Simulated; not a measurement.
# Guessed and relaxed cells of Zr₃Si₂

The guess for Zr₃Si₂ was made by a generator: random cell by space group and Wyckoff sites (Pm-3m, No. 221). Lengths were set from tabulated atomic sizes, so they are only a guess.

start:

Space group Pm-3m (No. 221). a = 4.635 Å, b = 4.635 Å, c = 4.635 Å, α = 90.00°, β = 90.00°, γ = 90.00°
| atom | site | symmetry | x | y | z |
| --- | --- | --- | --- | --- | --- |
| Zr | 3c | 4/mm.m | 0.0000 | 0.5000 | 0.5000 |
| Si | 1a | m-3m | 0.0000 | 0.0000 | 0.0000 |
| Si | 1b | m-3m | 0.5000 | 0.5000 | 0.5000 |

Computed with DFT PBE, scalar-relativistic, plane waves, PAW. Cutoff 420 eV, Gaussian smearing, Γ-centred meshes. Cell and atoms relax first on a coarse mesh and then on a finer one. In between, the cell is made exact in the group found at 0.06 Å. In metals the finer mesh still leaves noise of several meV/atom or more. The steps can't lower the symmetry of their start. No spin polarisation in the relaxation; trial moments died out in a coarse test.

end:

Space group Pm-3m (No. 221). a = 4.869 Å, b = 4.869 Å, c = 4.869 Å, α = 90.00°, β = 90.00°, γ = 90.00°
| atom | site | symmetry | x | y | z |
| --- | --- | --- | --- | --- | --- |
| Zr | 3c | 4/mm.m | 0.0000 | 0.5000 | 0.5000 |
| Si | 1a | m-3m | 0.0000 | 0.0000 | 0.0000 |
| Si | 1b | m-3m | 0.5000 | 0.5000 | 0.5000 |

The symmetry stays Pm-3m (No. 221). The volume per atom grows by 15.9 %, from 19.9 to 23.1 Å³. The shortest distance goes from 2.32 Å (Zr–Si) to 2.43 Å (Zr–Si). The energy falls by about 0.15 eV/atom (the start's value is from the coarse mesh).

* Volume per atom: 23.08 Å³
* Density: 4.75 g/cm³
* Energy over the elements: +0.20 eV/atom
* Gap on the 8×8×8 mesh of the 5-atom cell: 0 eV (a metal)

Energies over the elements count from the elements' standard structures at the same level, with no fitted energy shifts. A positive value: parting into the elements would lower its energy.

The last run used Gaussian smearing of 0.10 eV. Symmetry constrained the relaxation, so the result can be a saddle point. In all, the 3 runs took 34 s on 1 thread of AMD EPYC 7R43 64-Core Processor (Zen 3), with other jobs on the host. Another cell of Zr3Si2 relaxed alike, in P4/mbm (a Materials Project cell), lies 1.09 eV/atom lower, so this cell isn't the stable form at this level.
